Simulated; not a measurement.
# SiO₂: moving O off its site

SiO₂, P6_422, a = 5.080 Å, c = 5.558 Å. This isn't the usual stable structure of the compound. The program: PBEsol, PAW, 420 eV, Γ-centred 6×6×4 mesh on 9 atoms, Gaussian smearing 0.05 eV; no spin polarisation.

```xyz
9
Lattice="5.0802 0.0000 0.0000 -2.5401 4.3996 0.0000 0.0000 0.0000 5.5584" Properties=species:S:1:pos:R:3 pbc="T T T"
Si   -1.2701    2.1998    1.8528
Si    1.2701    2.1998    3.7056
Si    2.5401    0.0000    0.0000
O     0.9570    3.4856    4.6320
O     2.5401    2.5716    2.7792
O     3.4971    0.9140    0.9264
O     1.5831    0.9140    4.6320
O     0.0000    1.8280    2.7792
O    -0.9570    3.4856    0.9264
```

Atom 4 (O) moves by x along the unit vector (0.707, -0.707, 0.000), with its periodic images; all else is held. y is the free energy of the cell over the start, F the force along the path summed over the moved atoms.

| x (Å) | y (meV) | F (eV/Å) |
| --- | --- | --- |
| -0.2000 | 839.9 | 8.91 |
| -0.1333 | ? | ? |
| -0.0667 | 87.1 | 2.65 |
| 0.0000 | 0.0 | 0.00 |
| 0.0333 | 20.9 | -1.25 |
| 0.0667 | 83.2 | -2.47 |
| 0.1000 | 185.6 | -3.67 |
| 0.1333 | 327.6 | -4.86 |
| 0.1667 | 509.8 | -6.05 |
| 0.2000 | 730.8 | -7.23 |

Question: Fit y = c2 x² + c3 x³ + c4 x⁴ to the energies of the other rows, give the force constant, and predict energy and force of the missing row.

Answer: Least squares on the rows shown. y = 19113 x² − 6812.9 x³ + 13035 x⁴. The force constant is 2 c2 = 38.2 eV/Å² (for all images moving together, not for a lone atom). The force −dy/dx at the missing row is 5.58 eV/Å (computed 5.58). At x = -0.1333 the fit asked for gives 359.9 meV. The run gave 359.2 meV, so the fit is 0.7 meV too high, a small miss on the scale of the series.

Cost: 10 runs of about 3.1 core-minutes in all, on Intel Xeon (Ice Lake) (shared hosts).